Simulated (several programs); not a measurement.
**What each method gives for MgSe (P6_3mc)**

MgSe (P6_3mc) from a database structure, relaxed with r2SCAN in the unnamed code, was computed with several methods. The symmetry is P6_3mc (No. 186, hexagonal); a = 4.223 Å, c = 6.813 Å in the conventional setting, 26.30 Å³ an atom. Around Mg lie 4 Se at 2.57–2.58 Å; around Se lie 4 Mg at 2.57–2.58 Å. No spin polarisation and no zero-point or thermal motion.

```cif
data_structure
_symmetry_space_group_name_H-M 'P6_3mc'
_symmetry_Int_Tables_number 186
_cell_length_a 4.2227
_cell_length_b 4.2227
_cell_length_c 6.8125
_cell_angle_alpha 90.000
_cell_angle_beta 90.000
_cell_angle_gamma 120.000
_cell_volume 105.20
loop_
_atom_site_label
_atom_site_type_symbol
_atom_site_symmetry_multiplicity
_atom_site_Wyckoff_symbol
_atom_site_fract_x
_atom_site_fract_y
_atom_site_fract_z
_atom_site_occupancy
Mg1 Mg 2 b 0.66667 0.33333 0.49810 1
Se1 Se 2 b 0.66667 0.33333 0.87690 1
```

Gaps and times are for a single point on this cell; volume and bulk modulus come from each method's own relaxation or energy curve at fixed shape, which is too stiff where a cell has free coordinates or axes. Times are rough, from shared hosts (Arm Neoverse N1; Arm Neoverse V1; Arm Neoverse V2), and each method has its own mesh and cell size. A dagger marks a closed or tiny gap in a crystal that DFT finds insulating: a failure of the method or a wrong SCF state. A double dagger marks a value from a curve with shape and coordinates held. PM6 (MOPAC), PM7 (MOPAC), GFN1-xTB (tblite), GFN2-xTB (tblite) treat a cluster of cells at its zone centre, which samples few k points: where these miss a band edge, the gap comes out too large for that reason alone. Gaps from k meshes are read at a limited set of points (mesh, symmetry points, PBE's band edges), so each method's own least gap may be somewhat smaller. xTB and the PM methods were fitted mostly to molecules, and can miss a solid's gap by electronvolts. Minimal bases can be far off for gaps. Times of the plane-wave ladder aren't listed, since it ran on unlike processors and cards. GLLB-SC's gap includes the derivative discontinuity. G0W0 is at finite bands, cutoff and mesh. d marks a direct gap, i an indirect one (no mark: not told apart), a dash a value that wasn't computed or didn't pass its checks.

```json
{"method": "PBEsol", "kind": "semilocal", "gap (eV)": "–", "own volume (Å³/atom)": "26.16", "bulk modulus (GPa)": "–", "atoms computed": "4", "processor time": "–"}
{"method": "light PBE (260 eV and a coarse mesh)", "kind": "light plane-wave", "gap (eV)": "2.65 d", "own volume (Å³/atom)": "–", "bulk modulus (GPa)": "–", "atoms computed": "4", "processor time": "2.4 s"}
{"method": "GFN1-xTB (tblite)", "kind": "tight binding", "gap (eV)": "0.01†", "own volume (Å³/atom)": "25.19‡", "bulk modulus (GPa)": "43‡", "atoms computed": "cluster", "processor time": "–"}
{"method": "PM6 (MOPAC)", "kind": "semi-empirical", "gap (eV)": "2.49", "own volume (Å³/atom)": "–", "bulk modulus (GPa)": "–", "atoms computed": "cluster", "processor time": "–"}
{"method": "PM7 (MOPAC)", "kind": "semi-empirical", "gap (eV)": "2.52", "own volume (Å³/atom)": "–", "bulk modulus (GPa)": "–", "atoms computed": "cluster", "processor time": "–"}
{"method": "GFN2-xTB (tblite)", "kind": "tight binding", "gap (eV)": "2.59", "own volume (Å³/atom)": "26.72‡", "bulk modulus (GPa)": "33‡", "atoms computed": "cluster", "processor time": "–"}
{"method": "PBE/SZV (CP2K)", "kind": "small basis", "gap (eV)": "1.70 d", "own volume (Å³/atom)": "–", "bulk modulus (GPa)": "–", "atoms computed": "4", "processor time": "–"}
{"method": "PBE/DZVP (CP2K)", "kind": "small basis", "gap (eV)": "2.51 d", "own volume (Å³/atom)": "–", "bulk modulus (GPa)": "–", "atoms computed": "4", "processor time": "–"}
{"method": "PBE", "kind": "semilocal", "gap (eV)": "2.66 d", "own volume (Å³/atom)": "26.92", "bulk modulus (GPa)": "45‡", "atoms computed": "4", "processor time": "–"}
{"method": "LDA", "kind": "semilocal", "gap (eV)": "2.39 d", "own volume (Å³/atom)": "25.31", "bulk modulus (GPa)": "–", "atoms computed": "4", "processor time": "–"}
{"method": "r2SCAN", "kind": "semilocal", "gap (eV)": "3.35 d", "own volume (Å³/atom)": "26.30", "bulk modulus (GPa)": "50‡", "atoms computed": "4", "processor time": "–"}
{"method": "GLLB-SC (GPAW)", "kind": "model potential", "gap (eV)": "5.00", "own volume (Å³/atom)": "–", "bulk modulus (GPa)": "–", "atoms computed": "4", "processor time": "–"}
{"method": "PBE/single zeta (GPAW)", "kind": "small basis", "gap (eV)": "2.45 d", "own volume (Å³/atom)": "–", "bulk modulus (GPa)": "–", "atoms computed": "4", "processor time": "–"}
{"method": "PBE+SOC", "kind": "semilocal", "gap (eV)": "2.55 d", "own volume (Å³/atom)": "–", "bulk modulus (GPa)": "–", "atoms computed": "4", "processor time": "–"}
{"method": "HSE06", "kind": "hybrid", "gap (eV)": "3.63 d", "own volume (Å³/atom)": "–", "bulk modulus (GPa)": "–", "atoms computed": "4", "processor time": "–"}
{"method": "PBE0", "kind": "hybrid", "gap (eV)": "4.28 d", "own volume (Å³/atom)": "–", "bulk modulus (GPa)": "–", "atoms computed": "4", "processor time": "–"}
{"method": "DDH-PBE0", "kind": "hybrid", "gap (eV)": "4.05 d", "own volume (Å³/atom)": "–", "bulk modulus (GPa)": "–", "atoms computed": "4", "processor time": "–"}
{"method": "G0W0@PBE (120 eV screening cutoff)", "kind": "many-body", "gap (eV)": "4.11", "own volume (Å³/atom)": "–", "bulk modulus (GPa)": "–", "atoms computed": "4", "processor time": "–"}
{"method": "G0W0@r2SCAN (140 eV screening cutoff)", "kind": "many-body", "gap (eV)": "4.48", "own volume (Å³/atom)": "–", "bulk modulus (GPa)": "–", "atoms computed": "4", "processor time": "–"}
{"method": "G0W0@HSE06 (140 eV screening cutoff)", "kind": "many-body", "gap (eV)": "4.63", "own volume (Å³/atom)": "–", "bulk modulus (GPa)": "–", "atoms computed": "4", "processor time": "–"}
```

Against HSE06 (3.63 eV) and with closed or daggered gaps left aside, the nearest gap at the points sampled is that of r2SCAN (-0.28 eV) and the farthest that of PBE/SZV (CP2K) (-1.93 eV). HSE06 is only a yardstick of convenience, and nearness to it can be luck.

Volumes against r2SCAN's: PBEsol -0.5 %, PBE +2.3 %, LDA -3.8 %.

Only the rows marked +SOC include spin-orbit coupling.
